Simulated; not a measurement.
**Varying the input for NaInO$_{2}$**

The reference input for the program (plane-wave DFT with PAW):

```yaml
crystal:
  lattice:
    - [1.6228770502, 0.9369685018, 5.4261265809]
    - [-1.6228770502, 0.9369685018, 5.4261265809]
    - [0.0, -1.8739370036, 5.4261265809]
  atoms:
    - { symbol: Na, position: [0.5, 0.5, 0.5] }
    - { symbol: In, position: [0.0, 0.0, 0.0] }
    - { symbol: O, position: [0.73844513, 0.73844513, 0.73844513] }
    - { symbol: O, position: [0.26155487, 0.26155487, 0.26155487] }
basis:
  ecutwfc: 420
kpoints:
  mp_grid: { grid: [6, 6, 6] }
hamiltonian:
  xc: pbe
scf:
  occupations: { method: gaussian, width: 0.1 }
output:
  forces: true
  stress: true
  eigenvalues: true
```

Command:

```bash
dft run input.yaml --threads 1 --pin off --max-ram 1331MiB --backend cpu --events-out ev --progress --plain --runs-dir out
```

The run converges in 6 SCF iterations on 32 irreducible k-points: pressure 4.94 GPa, largest force 0.207 eV/Å, gap on the sampled k-points 2.12 eV.

These settings were drawn at random to show what each does; none of the numbers is a converged property of the crystal. Each trial's input is given as a difference from the reference's; energies are extrapolated to zero smearing where there is one, and pressure is positive in compression.

Trial 1 (volume scaled):

```diff
 crystal:
   lattice:
-    - [1.6228770502, 0.9369685018, 5.4261265809]
-    - [-1.6228770502, 0.9369685018, 5.4261265809]
-    - [0.0, -1.8739370036, 5.4261265809]
+    - [1.4491464701, 0.8366651046, 4.845254408]
+    - [-1.4491464701, 0.8366651046, 4.845254408]
+    - [0.0, -1.6733302092, 4.845254408]
 kpoints:
-  mp_grid: { grid: [6, 6, 6] }
+  mp_grid: { grid: [1, 6, 1] }
 scf:
+  n_extra_bands: 20
+  mixing: { beta: 0.051, ndim: 1, q_tf: 1.3 }
+  initial_density: { chi_scale: 0, normalization: atom }
+  max_iter: 70
 output:
-  forces: true
-  stress: true
+  forces: false
+  stress: false
```

The run converges in 45 SCF iterations on 4 irreducible k-points: energy 1.60 eV per atom above the reference, gap on the sampled k-points 4.04 eV. It warns that the mesh lowers the symmetry.

Trial 2:

```diff
 basis:
-  ecutwfc: 420
+  ecutwfc: "11 Ha"
 scf:
-  occupations: { method: gaussian, width: 0.1 }
+  occupations: { method: fixed }
+  mixing: { beta: 0.26 }
+  initial_density: { chi_scale: 0, normalization: atom }
+  max_iter: 76
```

The run converges in 7 SCF iterations on 32 irreducible k-points: energy 256 meV per atom above the reference, pressure 4.51 GPa, largest force 0.186 eV/Å, gap on the sampled k-points 2.11 eV. It warns that the cutoff lies under the recommended one, 420 eV for these potentials.

Trial 3:

```diff
 kpoints:
-  mp_grid: { grid: [6, 6, 6] }
+  mp_grid: { grid: [3, 3, 3] }
 scf:
+  n_extra_bands: 2
+  convergence: { dr2_threshold: "1e-7 eV" }
+relax:
+  adjacent_minimum: "off"
+  f_tol: 0.01
+  max_steps: 30
```

The relaxation ends after 2 steps and 11 SCF iterations, 0.83 meV per atom in free energy under its start, at 12.38 Å³/atom: energy 21.6 meV per atom above the reference, pressure 4.35 GPa, gap on the sampled k-points 2.08 eV. It warns that the SCF threshold is loose for the stress.

Trial 4:

```diff
 kpoints:
-  mp_grid: { grid: [6, 6, 6] }
+  mp_grid: { grid: [3, 3, 7] }
 hamiltonian:
-  xc: pbe
+  xc: rpbe
+  hubbard: { sites: [{ species: In, l: d, u_eff: 7.3 }] }
```

The run converges in 8 SCF iterations on 22 irreducible k-points: pressure 9.11 GPa, largest force 0.337 eV/Å, gap on the sampled k-points 2.34 eV. It warns that the mesh lowers the symmetry. Under a U the state reached may not be the lowest. Forces of RPBE on these PAW sets can be off by 10 %.

Trial 5:

```diff
 basis:
-  ecutwfc: 420
+  precision: f64
 kpoints:
-  mp_grid: { grid: [6, 6, 6] }
+  mp_grid: { kspacing: 0.48 }
 hamiltonian:
-  xc: pbe
+  xc: pw92
 scf:
+  n_extra_bands: 5
```

The run converges in 6 SCF iterations on 19 irreducible k-points: pressure -4.71 GPa, largest force 0.189 eV/Å, gap on the sampled k-points 1.98 eV.

Trial 6:

```diff
 kpoints:
-  mp_grid: { grid: [6, 6, 6] }
+  mp_grid: { kspacing: 0.36 }
 scf:
-  occupations: { method: gaussian, width: 0.1 }
+  occupations: { method: fixed }
+  mixing: { algorithm: msr1, beta: 0.2, preconditioner: none }
+  max_iter: 96
```

The run converges in 6 SCF iterations on 44 irreducible k-points: energy 0.10 meV per atom below the reference, pressure 4.94 GPa, largest force 0.207 eV/Å, gap on the sampled k-points 2.12 eV.

Trial 7:

```diff
-basis:
-  ecutwfc: 420
+basis: {}
 kpoints:
-  mp_grid: { grid: [6, 6, 6] }
+  mp_grid: { grid: [2, 5, 6] }
 hamiltonian:
-  xc: pbe
+  xc: pbesol
+  dispersion: d3bj
 scf:
-  occupations: { method: gaussian, width: 0.1 }
+  occupations: { method: tetrahedron }
+  n_extra_bands: 3
+  max_iter: 30
+  convergence: { dr2_threshold: "1e-9 eV" }
```

The run converges in 7 SCF iterations on 32 irreducible k-points: pressure -2.87 GPa, largest force 0.028 eV/Å, gap on the sampled k-points 2.05 eV. It warns that the printed bands weren't solved further after the SCF; that the SCF threshold is loose for the stress; that the mesh lowers the symmetry; that forces and stress under tetrahedra may miss the energy's slope.

Trial 8:

```diff
 hamiltonian:
-  xc: pbe
+  xc: lda
 output:
-  eigenvalues: true
+  eigenvalues: false
```

The run converges in 6 SCF iterations on 32 irreducible k-points: pressure -4.71 GPa, largest force 0.190 eV/Å.

Trial 9:

```diff
 kpoints:
-  mp_grid: { grid: [6, 6, 6] }
+  mp_grid: { grid: [1, 6, 1] }
 hamiltonian:
-  xc: pbe
+  xc: blyp
```

The run converges in 7 SCF iterations on 4 irreducible k-points: pressure 13.36 GPa, largest force 1.319 eV/Å, gap on the sampled k-points 1.88 eV. It warns that the mesh lowers the symmetry. Forces of BLYP on these PAW sets can be off by 10 %.

Trial 10:

```diff
 kpoints:
-  mp_grid: { grid: [6, 6, 6] }
+  mp_grid: { grid: [3, 5, 3] }
 scf:
+  convergence: { dr2_threshold: "1e-9 eV" }
```

The run converges in 7 SCF iterations on 16 irreducible k-points: energy 7.51 meV per atom above the reference, pressure 4.98 GPa, largest force 0.209 eV/Å, gap on the sampled k-points 2.13 eV. It warns that the SCF threshold is loose for the stress; that the mesh lowers the symmetry.

Wall times with 4 atoms in the input: BLYP single point, 2.6 s; LDA single point (2 runs), 3.4 to 4.2 s each; PBE single point (5 runs), 2.9 to 5.4 s each; PBE relaxation, 4.9 s; PBEsol+D3(BJ) single point, 5.6 s; RPBE+U single point, 8.3 s. They ran on one thread (processor not recorded). The times give a sense of scale, and aren't a controlled comparison. The program was a development build.
